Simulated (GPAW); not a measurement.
# NbW (Cmmm) in GPAW: phonons with PBE

Aim: the phonons of NbW with PBE.

Program: GPAW 26.7.0. These are calculated values, not measurements. Logs are shortened: lines on timing, memory, paths and dates and some standing lists are left out, and cuts for length are marked. The log counts tension as positive stress, the text compression.

## (1) Starting point

It takes space group Cmmm (No. 65, orthorhombic). Conventional cell: a = 3.235 Å, b = 4.547 Å, c = 4.598 Å, α = 90.00°, β = 90.00°, γ = 90.00°. W (site symmetry mmm) is surrounded by 4 W at 2.79 Å and 4 Nb at 2.81 Å. Nb (site symmetry mmm) is surrounded by 4 Nb at 2.79 Å and 4 W at 2.81 Å.

The cell comes from a database or a generator and needn't be the stable form of this composition.

## (2) Phonons, PBE

File run.py:

```python
import json
import numpy as np
from ase import Atoms
from ase.constraints import FixSymmetry
from ase.filters import FrechetCellFilter
from ase.io import read, write
from ase.optimize import BFGS
from phonopy import Phonopy
from phonopy.structure.atoms import PhonopyAtoms
from gpaw import GPAW, PW

atoms = read('POSCAR')

calc = GPAW(mode=PW(600),
            xc='PBE',
            kpts={'size': (7, 7, 4), 'gamma': True},
            occupations={'name': 'fermi-dirac', 'width': 0.05},
            nbands=26,
            convergence={'density': 1e-06, 'eigenstates': 1e-09},
            maxiter=150,
            txt='gpaw.txt')
atoms.calc = calc
atoms.set_constraint(FixSymmetry(atoms))
BFGS(FrechetCellFilter(atoms), trajectory='relax.traj', logfile='-').run(fmax=0.005, steps=40)
atoms.set_constraint()
energy = atoms.get_potential_energy()
forces = atoms.get_forces()
stress = atoms.get_stress()
calc.write('gs.gpw')
write('result.traj', atoms)
print('Cell:', atoms.cell.cellpar().round(4))
print(atoms.get_scaled_positions().round(5))

def force_constants(scale):
    unit = PhonopyAtoms(symbols=atoms.get_chemical_symbols(), cell=atoms.cell[:] * scale**(1 / 3),
                        scaled_positions=atoms.get_scaled_positions())
    ph = Phonopy(unit, supercell_matrix=np.diag([1, 1, 1]), primitive_matrix=np.eye(3), symprec=1e-4)
    ph.generate_displacements(distance=0.01)
    forces = []
    for i, sc in enumerate(ph.supercells_with_displacements):
        a = Atoms(sc.symbols, cell=sc.cell, scaled_positions=sc.scaled_positions, pbc=True)
        c = GPAW(mode=PW(510),
                 xc='PBE',
                 kpts={'size': (7, 7, 4), 'gamma': True},
                 occupations={'name': 'fermi-dirac', 'width': 0.05},
                 nbands=26,
                 convergence={'density': 1e-06, 'eigenstates': 1e-09},
                 maxiter=150,
                 txt=f'disp-{scale:.3f}-{i:02d}.txt')
        a.calc = c
        f = a.get_forces()
        forces.append(f - f.mean(axis=0))
        print(f'displacement {i}: drift', f.mean(axis=0).round(5), flush=True)
    ph.forces = forces
    ph.produce_force_constants()
    ph.symmetrize_force_constants()
    return ph

qpoints = [[0.0, 0.0, 0.0]]
results = {}
for scale in [1.0]:
    ph = force_constants(scale)
    ph.run_qpoints(qpoints)
    nu = ph.qpoints.frequencies * 33.35641  # THz to cm^-1
    results[f'{scale:.3f}'] = nu.tolist()
    for qp, f in zip(qpoints, nu):
        print(scale, np.round(qp, 4), f.round(2))
json.dump(results, open('phonons.json', 'w'))
```

File POSCAR:

```
NbW
1.0
    1.6174292500     -2.2736268592      0.0000000000
    1.6174292500      2.2736268592      0.0000000000
    0.0000000000      0.0000000000      4.5984946638
W Nb
1 1
Direct
    0.5000000000      0.5000000000      0.5000000000
    0.0000000000      0.0000000000      0.0000000000
```

Potentials or basis: GPAW PAW data sets (gpaw-data 1.2.1), pw.

The run is started by

```sh
OMP_NUM_THREADS=1 python run.py
```

gpaw.txt:

```text
__  _  _
 | _ |_)|_||  |
 |__||  | ||/\| - 26.7.0

Input parameters:
  mode=PW(ecut=600.0),
  convergence={'density': 1e-06, 'eigenstates': 1e-09},
  kpts=MonkhorstPack(size=(7, 7, 4), gamma=True),
  maxiter=150,
  nbands=26,
  occupations=Occupations(name='fermi-dirac', width=0.05),
  xc=XC(name='PBE')

Diagonalizing LCAO Hamiltonian
Converting LCAO to pw mode

           W

       Nb

Atoms  # Å, Bohr magnetons
|   | symbol |        x |        y |        z |    initial magnetic moments |
|---|--------|----------|----------|----------|-----------------------------|
| 0 |      W | 1.617429 | 0.000000 | 2.299247 | ( 0.0000,  0.0000,  0.0000) |
| 1 |     Nb | 0.000000 | 0.000000 | 0.000000 | ( 0.0000,  0.0000,  0.0000) |
[... 205 lines left out ...]
|         19 |        19.083 |     0.000 |
|         20 |        24.416 |     0.000 |
|        ... |               |           |
|         25 |        35.130 |     0.000 |

No gap
No difference between direct/indirect transitions

Stress tensor  # eV/Ang^3
|        x |         y |        z |
|----------|-----------|----------|
| 0.010348 |  0.000000 | 0.000000 |
| 0.000000 | -0.011896 | 0.000000 |
| 0.000000 |  0.000000 | 0.002804 |

Forces  # eV/Ang
|        x |       y |       z |
|----------|---------|---------|
|  0.00000 | 0.00000 | 0.00000 |  # W    0
| -0.00000 | 0.00000 | 0.00000 |  # Nb   1

Interpolating wave functions to new cell
[... 213 lines left out ...]
|         20 |        24.433 |     0.000 |
|         21 |        24.642 |     0.000 |
|        ... |               |           |
|         25 |        35.074 |     0.000 |

No gap
No difference between direct/indirect transitions

Stress tensor  # eV/Ang^3
|        x |         y |        z |
|----------|-----------|----------|
| 0.008541 |  0.000000 | 0.000000 |
| 0.000000 | -0.010387 | 0.000000 |
| 0.000000 |  0.000000 | 0.002935 |

Forces  # eV/Ang
|        x |       y |       z |
|----------|---------|---------|
| -0.00000 | 0.00000 | 0.00000 |  # W    0
|  0.00000 | 0.00000 | 0.00000 |  # Nb   1

Interpolating wave functions to new cell
[... 163 lines left out ...]
SCF iterations
|iter     | |      energy | eigst |  dens |
|---------|-|-------------|-------|-------|
|iter:   1| |  -22.065257 | -1.30 |       |
|iter:   2| |  -22.064446 | -4.17 | -2.16 |
|iter:   3| |  -22.059065c| -3.89 | -2.19 |
|iter:   4| |  -22.063239c| -4.25 | -2.70 |
|iter:   5| |  -22.058653c| -4.57 | -2.31 |
|iter:   6| |  -22.058647c| -6.94 | -3.46 |
|iter:   7| |  -22.058652c| -7.16 | -3.75 |
|iter:   8| |  -22.058652c| -9.11c| -4.80 |
|iter:   9| |  -22.058652c|-10.03c| -5.25 |
|iter:  10| |  -22.058652c|-10.03c| -5.91 |
|iter:  11| |  -22.058652c|-10.98c| -6.79c|

Converged in 11 steps
Energy contributions relative to reference atoms: (reference = -542677.819444)

Energy contributions:
  Kinetic:           3.125115
  Coulomb:          -9.565694
  Zero:             -0.065841
  External:          0.000000
  Xc:              -15.546138
  Entropy:          -0.012187
  Spinorbit:         0.000000
  ----------------------------
  Free energy:     -22.064745
  Extrapolated:    -22.058652
[... 23 lines left out ...]
|         19 |        19.172 |     0.000 |
|         20 |        24.546 |     0.000 |
|        ... |               |           |
|         25 |        34.733 |     0.000 |

No gap
No difference between direct/indirect transitions

Stress tensor  # eV/Ang^3
|         x |         y |        z |
|-----------|-----------|----------|
| -0.004132 |  0.000000 | 0.000000 |
|  0.000000 | -0.001019 | 0.000000 |
|  0.000000 |  0.000000 | 0.003209 |

Forces  # eV/Ang
|        x |       y |       z |
|----------|---------|---------|
| -0.00000 | 0.00000 | 0.00000 |  # W    0
|  0.00000 | 0.00000 | 0.00000 |  # Nb   1

Interpolating wave functions to new cell
[... 213 lines left out ...]
|         19 |        19.167 |     0.000 |
|         20 |        24.543 |     0.000 |
|        ... |               |           |
|         25 |        34.746 |     0.000 |

No gap
No difference between direct/indirect transitions

Stress tensor  # eV/Ang^3
|         x |         y |        z |
|-----------|-----------|----------|
| -0.002494 |  0.000000 | 0.000000 |
|  0.000000 | -0.001314 | 0.000000 |
|  0.000000 |  0.000000 | 0.003064 |

Forces  # eV/Ang
|        x |       y |       z |
|----------|---------|---------|
| -0.00000 | 0.00000 | 0.00000 |  # W    0
|  0.00000 | 0.00000 | 0.00000 |  # Nb   1

Interpolating wave functions to new cell
[... 213 lines left out ...]
|         19 |        19.170 |     0.000 |
|         20 |        24.559 |     0.000 |
|        ... |               |           |
|         25 |        29.854 |     0.000 |

No gap
No difference between direct/indirect transitions

Stress tensor  # eV/Ang^3
|        x |         y |        z |
|----------|-----------|----------|
| 0.000258 |  0.000000 | 0.000000 |
| 0.000000 | -0.000813 | 0.000000 |
| 0.000000 |  0.000000 | 0.002123 |

Forces  # eV/Ang
|        x |       y |       z |
|----------|---------|---------|
| -0.00000 | 0.00000 | 0.00000 |  # W    0
| -0.00000 | 0.00000 | 0.00000 |  # Nb   1

Interpolating wave functions to new cell
[... 212 lines left out ...]
|         19 |        19.185 |     0.000 |
|         20 |        24.545 |     0.000 |
|        ... |               |           |
|         25 |        29.838 |     0.000 |

No gap
No difference between direct/indirect transitions

Stress tensor  # eV/Ang^3
|        x |        y |        z |
|----------|----------|----------|
| 0.000941 | 0.000000 | 0.000000 |
| 0.000000 | 0.000013 | 0.000000 |
| 0.000000 | 0.000000 | 0.000895 |

Forces  # eV/Ang
|       x |       y |       z |
|---------|---------|---------|
| 0.00000 | 0.00000 | 0.00000 |  # W    0
| 0.00000 | 0.00000 | 0.00000 |  # Nb   1

Interpolating wave functions to new cell

           W

       Nb

Atoms  # Å, Bohr magnetons
|   | symbol |        x |        y |        z |    initial magnetic moments |
|---|--------|----------|----------|----------|-----------------------------|
| 0 |      W | 1.607431 | 0.000000 | 2.284798 | ( 0.0000,  0.0000,  0.0000) |
| 1 |     Nb | 0.000000 | 0.000000 | 0.000000 | ( 0.0000,  0.0000,  0.0000) |
[... 202 lines left out ...]
|         19 |        19.195 |     0.000 |
|         20 |        24.543 |     0.000 |
|        ... |               |           |
|         25 |        29.845 |     0.000 |

No gap
No difference between direct/indirect transitions

Stress tensor  # eV/Ang^3
|        x |        y |        z |
|----------|----------|----------|
| 0.000417 | 0.000000 | 0.000000 |
| 0.000000 | 0.000218 | 0.000000 |
| 0.000000 | 0.000000 | 0.000262 |

Forces  # eV/Ang
|       x |       y |       z |
|---------|---------|---------|
| 0.00000 | 0.00000 | 0.00000 |  # W    0
| 0.00000 | 0.00000 | 0.00000 |  # Nb   1

Interpolating wave functions to new cell

           W

       Nb

Atoms  # Å, Bohr magnetons
|   | symbol |        x |        y |        z |    initial magnetic moments |
|---|--------|----------|----------|----------|-----------------------------|
| 0 |      W | 1.607236 | 0.000000 | 2.284679 | ( 0.0000,  0.0000,  0.0000) |
| 1 |     Nb | 0.000000 | 0.000000 | 0.000000 | ( 0.0000,  0.0000,  0.0000) |
[... 201 lines left out ...]
|         19 |        19.199 |     0.000 |
|         20 |        24.545 |     0.000 |
|        ... |               |           |
|         25 |        29.851 |     0.000 |

No gap
No difference between direct/indirect transitions

Stress tensor  # eV/Ang^3
|        x |        y |        z |
|----------|----------|----------|
| 0.000078 | 0.000000 | 0.000000 |
| 0.000000 | 0.000112 | 0.000000 |
| 0.000000 | 0.000000 | 0.000071 |

Forces  # eV/Ang
|        x |       y |       z |
|----------|---------|---------|
|  0.00000 | 0.00000 | 0.00000 |  # W    0
| -0.00000 | 0.00000 | 0.00000 |  # Nb   1

# Writing to gs.gpw (mode='')
```

Wall time 4.6 min (1 thread of Intel Xeon Platinum 8259CL at 2.50GHz (Skylake/Cascade Lake), shared host); peak memory 0.37 GiB.

What came out:

| Quantity | Value |
| --- | --- |
| Free energy | -22.0651 eV |
| Relaxed volume | 16.90 Å³/atom |
| Relaxed cell | a = 2.807 Å, b = 2.807 Å, c = 4.569 Å, α = 90.00°, β = 90.00°, γ = 110.14° |
| Space group after relaxing (to 0.05 Å) | Cmmm (No. 65) |
| Pressure after relaxing | 0.0 GPa |
| Band gap on the k mesh | none (metal or under the smearing width) |
| Highest phonon frequency at Γ | 237 cm⁻¹ |

Final structure:
```xyz
2
Lattice="1.6072 -2.3012 0.0000 1.6072 2.3012 0.0000 0.0000 0.0000 4.5694" Properties=species:S:1:pos:R:3 pbc="T T T"
W     1.6072    0.0000    2.2847
Nb    0.0000    0.0000    0.0000
```

Phonon frequencies in cm⁻¹ (negative: imaginary):
| q point | frequencies |
| --- | --- |
| (0.000, 0.000, 0.000) | 0 0 0 162 178 237 |

Caveat: the cutoff is short for stress and forces, so pressures can be off by a GPa or more.
